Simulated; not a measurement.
How much do the gradients of SiC with Mn replacing Si depend on the method?

Cell: a supercell of SiC (zinc blende type, F-43m) built from a COD entry, with the ions relaxed around the defect (PBE).

Space group F-43m (No. 216); a = 13.0740 Å.

```
site  Wyckoff  site symmetry       x       y       z
  Mn       4a           -43m  0.0000  0.0000  0.0000
 Si2      48h            ..m  0.1668  0.0007  0.1668
 Si5      16e            .3m  0.3334  0.8334  0.1666
 Si9      16e            .3m  0.6666  0.6666  0.3334
Si15      24f           2.mm  0.5000  0.6666  0.5000
 C28      16e            .3m  0.0856  0.9144  0.0856
 C29      24g           2.mm  0.2500  0.9167  0.2500
 C33      48h            ..m  0.5834  0.7498  0.4166
 C41      16e            .3m  0.4166  0.5834  0.4166
 C54       4c           -43m  0.7500  0.2500  0.7500
```

One atom of each set is listed; the run and its k-mesh use a cell of 54 atoms with edges of 9.24, 9.24, 9.24 Å.

First run. All values are calculated (DFT, PBE, plane waves and PAW, scalar-relativistic, collinear spin, 420 eV cutoff, Γ-centred 3×3×3 k-points, Fermi–Dirac smearing 0.01 eV), not measured. Start moments as typed (μB): 3 on each Mn, none on the rest.

```
site  V_zz (10²¹ V/m²)     η  m (μB)
  Mn              0.00     –    2.24
 Si2              0.57  0.24    0.01
 Si9             0.029  0.00    0.00
Si15             0.053  0.53    0.00
 C28              0.24  0.00   -0.03
 C29              0.19  0.45    0.00
 C33            -0.050  0.55    0.00
 C41            -0.021  0.00    0.00
```

Second run. The same atoms and settings, except that a Hubbard term is added (U = 3.9 eV on Mn d).

**Question.** What does the second run give?

**Answer.** 

| site | V_zz | η | change of V_zz | m (μB) |
| --- | --- | --- | --- | --- |
| Mn | 0.00 | – | 0.00 | 2.96 |
| Si2 | 0.45 | 0.53 | -0.12 | 0.00 |
| Si9 | 0.050 | 0.00 | +0.02 | 0.00 |
| Si15 | 0.042 | 0.37 | -0.01 | 0.00 |
| C28 | 0.35 | 0.00 | +0.11 | -0.12 |
| C29 | 0.17 | 0.52 | -0.02 | -0.02 |
| C33 | -0.056 | 0.30 | -0.01 | 0.00 |
| C41 | -0.017 | 0.00 | 0.00 | 0.00 |

The largest change of V_zz is on Si2, from 0.57 to 0.45. Where |V_zz| stays above 0.1, η moves most on Si2, from 0.24 to 0.53. Other sites with |V_zz| of 0.02 or less aren't listed. The absolute magnetisation of the cell goes from 3.4 to 4.6 μB.

The defect repeats with the cell of 54 atoms, so it feels its images: sites between two images don't show the values beside a lone defect, and zeros or small values of η there can come from the images' arrangement. The relaxation keeps the site symmetry -43m of the start, so the impurity can't leave its site; a distortion that would localise the partly filled state isn't explored. The defect cell has no gap above 0.1 eV on its mesh, so the values can hang on the smearing and the k-mesh.

Cost: of two timed runs behind this (inputs of 54 atoms), the shorter took 87 s of wall time and the longer 2.6 min, on 4 threads of Arm Neoverse V1. Launch command: `dft run input.yaml --threads 4 --pin off --max-ram 8192MiB --backend cpu --events-out ev --progress --plain --runs-dir out`. The hosts were shared, so the times are rough. The program was a development build.
